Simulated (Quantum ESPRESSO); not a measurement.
NbRh:

```
CELL_PARAMETERS angstrom
2.84200 0.00000 0.00000
0.00000 2.84200 0.00000
0.00000 0.00000 3.80900
ATOMIC_POSITIONS crystal
Rh 0.50000 0.50000 0.50000
Nb 0.00000 0.00000 0.00000
```

| Property | Result |
| --- | --- |
| Program | Quantum ESPRESSO 7.5 |
| Task | single point |
| Functional | PBE |
| Potentials or basis | SSSP 1.3 efficiency PBE |
| Cutoff | 816 eV |
| Density cutoff | 5987 eV |
| k mesh | 9 × 9 × 7 |
| Occupations | fermi-dirac, width 0.05 eV |
| Spin | no spin polarisation |

On this cell: pressure 6.9 GPa; largest force under 0.003 eV/Å; band gap on the k mesh none (metal or under the smearing width).

The same run follows on a disturbed copy (atoms moved at random, drawn with an rms of 0.05 Å):

```
CELL_PARAMETERS angstrom
2.84200 0.00000 0.00000
0.00000 2.84200 0.00000
0.00000 0.00000 3.80900
ATOMIC_POSITIONS crystal
Rh 0.49796 0.49400 0.50008
Nb 0.99886 0.01433 0.98273
```

Q: What changes?

A: The energy (extrapolated to zero smearing) moves by +13.3 meV/atom; pressure 7.6 GPa; largest force 0.644 eV/Å; band gap on the k mesh none (metal or under the smearing width).

Forces in eV/Å, atoms in the order of the input:
```
Rh   0.012  0.268 -0.585
Nb  -0.012 -0.268  0.585
```

Stress tensor (GPa, compression positive):
```
 6.52  0.00 -0.02
 0.00  6.39 -0.56
-0.02 -0.56  9.77
```

Cost: of two timed runs behind this (PBE single point; inputs of 2 atoms), the shorter needed 33 s of wall time and the longer 2.2 min, on one thread of Arm Neoverse V2. Launch command: `OMP_NUM_THREADS=1 pw.x -in pw.in > pw.out`. The hosts were shared, so the times are rough.
